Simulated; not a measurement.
A run on Ti3AlN that went wrong

Intended: Ti3AlN, PBE, plane waves and PAW. The input:

```yaml
crystal:
  lattice:
    - [2.1786262529, 0.0, 0.0]
    - [0.0, 2.1786262529, 0.0]
    - [0.0, 0.0, 2.1786262529]
  atoms:
    - { symbol: Ti, position: [0.5, 0.0, 0.5] }
    - { symbol: Ti, position: [0.5, 0.5, 0.0] }
    - { symbol: Ti, position: [0.0, 0.5, 0.5] }
    - { symbol: Al, position: [0.0, 0.0, 0.0] }
    - { symbol: "N", position: [0.5, 0.5, 0.5] }
basis:
  ecutwfc: 420
kpoints:
  mp_grid: { grid: [10, 10, 10] }
hamiltonian:
  xc: pbe
scf:
  occupations: { method: gaussian, width: 0.1 }
  max_iter: 58
output:
  forces: true
  stress: true
  eigenvalues: true
```

Command:

```bash
dft run input.yaml --threads 1 --pin off --max-ram 2560MiB --backend cpu --events-out ev --progress --plain --runs-dir out
```

From the log (HF is the Harris–Foulkes energy, dr2 the density residual in eV):

```text
Pseudopotential: Ti, paw, valence charge 12, recommended cutoff 420 eV (normal)
Pseudopotential: Al, paw, valence charge 3, recommended cutoff 420 eV (normal)
Pseudopotential: N, paw, valence charge 5, recommended cutoff 420 eV (normal)
Crystal: 5 atoms, lattice volume = 10.341 Å³
Basis set: ecut = 420 eV, 203 PW (Γ), exchange–correlation on 30×30×30 points (8 copies of the dense FFT grid, shifted against one another)
Bands: 27, of which v1, the nominal top of the filled ones, is band 22 counted from 1 (21 counted from 0)
Symmetry: 48 space group operations
Space group: Pm-3m (ITA 221), of the structure as read, at distance tolerance 2.2e-5 Å
k-points: 56 of 1000
Initial density: superposition of atomic densities, corrected by the library's trained network
SCF iter   1: HF=-8168.904146 eV  Δρ=2.02e0  dr2=2.09e2
SCF iter   2: HF=-8098.156923 eV  Δρ=1.39e0  dr2=5.87e1
SCF iter   3: HF=-8077.000081 eV  Δρ=2.82e-1  dr2=6.42e0
SCF iter   4: HF=-8074.483833 eV  Δρ=9.69e-2  dr2=4.71e-1
   ...
SCF iter   7: HF=-8074.315823 eV  Δρ=2.58e-4  dr2=2.50e-6
SCF iter   8: HF=-8074.315727 eV  Δρ=2.23e-5  dr2=2.18e-8
SCF iter   9: F=-8074.315727 eV  HF=-8074.315727 eV  Δρ=3.17e-6  dr2=5.06e-10
Error: refused after 9 iterations: one_centre_occupation = 2.22e0 (threshold 2.00e0); read on the Al atom at site 3 (counted from 0), in its partial waves of l = 2. The loop had accepted its state. The figure is how many electrons the atom's PAW partial-wave expansion lays in one spin orbital inside its sphere …
```

Task: What is wrong, and how is it cured?

Result: The fault is lattice vectors converted from bohr twice. Every length is 0.529 of its true value, so the cell is crushed to 15 % of its volume. The cure is the vectors in angstrom.

The change to the input (which also takes the iteration limit of the reference run):

```diff
 crystal:
   lattice:
-    - [2.1786262529, 0.0, 0.0]
-    - [0.0, 2.1786262529, 0.0]
-    - [0.0, 0.0, 2.1786262529]
+    - [4.1170085867, 0.0, 0.0]
+    - [0.0, 4.1170085867, 0.0]
+    - [0.0, 0.0, 4.1170085867]
 scf:
-  max_iter: 58
```

The mended run converges, with a pressure of 1.16 GPa, no gap.

The mended run took 11 s on 1 thread of Intel(R) Xeon(R) Platinum 8488C (Sapphire Rapids), with other jobs on the host, peak memory 0.43 GiB.